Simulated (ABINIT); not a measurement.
Here is an ABINIT 10.8.3 (patched build) calculation.

The input run.abi:

```
# Pseudopotentials
pp_dirpath "./"
pseudos "Si.GGA_PBE-JTH.xml, O.GGA_PBE-JTH.xml"

# Structure
acell 3*1.0 Angstrom
rprim
    -2.4772904627     2.4772904627     3.6556712422
     2.4772904627    -2.4772904627     3.6556712422
     2.4772904627     2.4772904627    -3.6556712422
ntypat 2
znucl 14 8
natom 6
typat 1 1 2 2 2 2
xcart
     0.0182749717     2.4770402564     1.8002535816
    -0.0016473982     0.0484136875    -0.0331605938
    -0.4518305302     3.7067077871     0.9253052265
    -1.2006708458     2.0315937037     2.7462828083
     1.2009160976     2.9456866342     2.7247106923
     0.4820708149     1.2637897295     0.9284820048 Angstrom
chkprim 0
chksymtnons 0
tolsym 1.0e-6

# Plane-wave basis
ecut 23.0
pawecutdg 45.0
pawxcdev 0
pawovlp 30

# k points
kptopt 1
ngkpt 8 8 8
nshiftk 1
shiftk 0.0 0.0 0.0

# Exchange and correlation
ixc 11

# Bands and occupations
nband 20
occopt 3
tsmear 0.05 eV

# SCF cycle
nstep 100
tolvrs 1.0e-9

# Output
iomode 3
prtwf 0
prtden 0
prteig 0
prtebands 0
enunit 1
```

Potentials or basis: JTH PAW PBE v2.0.

The run is started by

```bash
$ abinit run.abi > log 2>&1
```

**Question.** What does it give for the band gap on the k mesh?

**Answer.** 5.84 eV, direct.

**Question.** Predict the pressure.

**Answer.** 4.7 GPa.

**Question.** Estimate the largest force.

**Answer.** 2.677 eV/Å.

Forces on the atoms (eV/Å):
```
Si  -1.187  0.618  0.553
Si   0.190 -1.445  0.766
O   -0.195  2.102 -1.646
O   -1.127 -0.131  0.469
O    1.968  0.578  1.280
O    0.351 -1.722 -1.422
```

Caveat: the atomic spheres overlap. A k mesh can miss the band edges.

The PBE single point behind this (6 atoms in its input) took 15 min of wall time on one thread of Intel Xeon Platinum 8488C (Sapphire Rapids). The host was shared, so the time is rough.
